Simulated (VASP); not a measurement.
Set up this calculation in VASP 6.6.1, as an ASE script.

```yaml
Task: single point
Functional: SCAN
Dispersion: D3
Potentials_or_basis: VASP PAW PBE potentials, release 64 (Ni, H)
Cutoff: 500 eV
k_mesh: 12 × 12 × 7
Occupations: tetrahedron
Spin: collinear spin, ferrimagnetic start
Starting_moments: "[1.0, -0.5, 0.0] μB"
Hubbard_terms: Ni d U = 6.2 eV
Further_INCAR_settings: ALGO = Normal; EDIFF = 1.00e-06; NBANDS = 22
```

The structure of Ni2H lies in Ni2H.xyz:

```xyz
3
Lattice="2.5155609396 0.0000000000 0.0000000000 -1.2577804698 2.1785396785 0.0000000000 0.0000000000 0.0000000000 4.1837075020" Properties=species:S:1:pos:R:3 pbc="T T T"
Ni     0.0000000000      0.0000000000      3.2238314989
Ni     1.2577804699      0.7261798928      1.2078173618
H     -0.0000000001      1.4523597857      0.1034858877
```

The cell comes from a database or a generator and needn't be the stable form of this composition.

The input as run:

run.py

```python
from ase.calculators.vasp import Vasp
from ase.dft.bandgap import bandgap
from ase.io import read

atoms = read('Ni2H.xyz')
atoms.set_initial_magnetic_moments([1.0, -0.5, 0.0])
calc = Vasp(
    directory='calc',
    xc='scan',
    pp='PBE',
    setups='minimal',
    prec='Accurate',
    encut=500,
    ediff=1e-06,
    ismear=-5,
    sigma=0.05,
    lreal=False,
    lasph=True,
    nelm=100,
    algo='Normal',
    isif=2,
    lwave=False,
    lcharg=False,
    ispin=2,
    lorbit=11,
    lmaxmix=4,
    ldautype=2,
    ldauprint=1,
    lmixtau=True,
    ivdw=11,
    ldau_luj={'Ni': {'L': 2, 'U': 6.2, 'J': 0}},
    kpts=[12, 12, 7],
    gamma=True,
    nbands=22,
)
atoms.calc = calc

print('energy (eV):', atoms.get_potential_energy())
print('free energy (eV):', atoms.get_potential_energy(force_consistent=True))
print('forces (eV/A):')
print(atoms.get_forces())
print('stress (eV/A^3, Voigt):', atoms.get_stress())
print('Fermi level (eV):', calc.get_fermi_level())
print('moment (muB):', atoms.get_magnetic_moment())
print('site moments (muB):', atoms.get_magnetic_moments())
gap, top, bottom = bandgap(calc)
print('band gap (eV):', gap, 'from (spin, k, band)', top, 'to', bottom)
```

Potentials or basis: VASP PAW PBE potentials, release 64 (Ni, H).

The run is started by

```bash
$ python run.py
```

It gave:

```json
{"Pressure": "5.0 GPa", "Largest force": "0.481 eV/Å", "Band gap on the k mesh": "none (metal or under the smearing width)", "Net moment": "0.02 μB per cell", "Site moments": "Ni +1.11, -1.08; H -0.00 μB", "Valence electrons inside the program's atomic spheres": "Ni 9.54; H 0.58", "Dispersion energy per atom": "-0.112 eV"}
```

Caveat: the PAW data sets were made with another functional, which shifts forces and pressure a little; pairwise dispersion overbinds metals, which lowers pressure and volume; the U is typed as a test and isn't derived for this compound; tetrahedron occupations give inexact forces and stress in metals.

It took 6.5 min on 1 thread of Intel(R) Xeon(R) 6975P-C (Granite Rapids) (shared host), peak memory 0.23 GiB.
